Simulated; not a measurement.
LaS:

```
La S
1.0
     0.00000    2.92700    2.92700
     2.92700    0.00000    2.92700
     2.92700    2.92700    0.00000
La S
1 1
Direct
  0.00000 0.00000 0.00000
  0.50000 0.50000 0.50000
```

```yaml
Program: an electronic-structure code
Task: relaxation of cell and atoms
Functional: LDA
Potentials_or_basis: built-in PAW
Cutoff: "420 eV (not typed: the program's choice for these potentials)"
k_mesh: 6 × 6 × 6
Occupations: fermi-dirac, width 0.02 eV
Spin: spin-orbit coupling, no magnetisation
```

At the start: volume 25.08 Å³/atom.

How do energy, volume and symmetry change on relaxing?

It ends after 4 steps and the volume is 23.95 Å³/atom (-4.5 %); space group Fm-3m (No. 225, to 0.05 Å).

The path:
```
step  energy change (eV)  largest force (eV/Å)  volume (Å³)
   1              0.0000                0.0000        50.15
   2             -0.0284                0.0000        48.15
   3             -0.0288                0.0000        47.90
   4             -0.0287                0.0000        47.90
```

Final structure:
```yaml
crystal:
  lattice:
    - [0.00000, 2.88240, 2.88240]
    - [2.88240, 0.00000, 2.88240]
    - [2.88240, 2.88240, 0.00000]
  atoms:
    - { symbol: La, position: [0.00000, 0.00000, 0.00000] }
    - { symbol: S, position: [0.50000, 0.50000, 0.50000] }
```

Caveat: the plane-wave basis is chosen anew once the cell has moved, so the energies of steps on either side of that aren't comparable; the PAW data sets come from PBE, with cores solved anew for the run's functional, which leaves a small shift of forces and pressure.

The LDA cell relaxation with spin-orbit coupling behind this (2 atoms in its input) needed 5.8 s of wall time on 2 threads of Intel Xeon 6975P-C (Granite Rapids), with a peak memory of 0.54 GiB. Command: `dft run input.yaml --threads 2 --pin off --max-ram 5632MiB --backend cpu --events-out ev --progress --plain --runs-dir out`. The host was shared with other jobs. The program was a development build.
